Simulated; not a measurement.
## Structures of VO₂: which is lowest?

Plane-wave DFT with scalar-relativistic PAW potentials, cutoff 420 eV, Γ-centred meshes chosen by cell and gap, Gaussian smearing with energies taken to zero width. Every cell was relaxed (cell and atoms) in a run of its own, within the symmetry of its start. Functional: PBE+D3(BJ).

Relaxed structures (starts from databases or built by putting these elements on another compound's sites):
A. P4_2/mnm, 6 atoms in the computed cell, a = 4.555 Å, c = 2.825 Å; sites (symmetry × multiplicity) V m.mm × 2, O m.2m × 4; start: database
B. C2/m, 3 atoms in the computed cell, a = 4.972 Å, b = 2.871 Å, c = 4.826 Å, β = 109.8°; sites (symmetry × multiplicity) V 2/m × 2, O m × 4; start: database

**Question.** Rank them by energy. Could pressure change the order?

**Answer.**
```csv
structure,group,E − E(lowest) (meV/atom),V (Å³/atom),gap on mesh (eV)
A,P4_2/mnm,0.0,9.77,0.00
B,C2/m,190,10.80,0.00
```

A is lowest, 190 meV/atom under B. The lowest is also the densest of these, so pressure wouldn't bring one of the others in at first order. Other structures may lie lower than all of these, and vibrations aren't counted.

Moments started parallel, and an antiferromagnetic order may lie lower. Magnetic cells started from one order each; another order can shift an energy by tens of meV per atom.

Of two timed runs behind this (PBE+D3(BJ) cell relaxation; inputs of 3 to 6 atoms), the shorter needed 63 s of wall time and the longer 10 min, on 1 to 2 threads of Intel Xeon 6975P-C (Granite Rapids) or Intel Xeon at 2.5 GHz (Skylake/Cascade Lake). The hosts were shared with other jobs. The program was a development build.
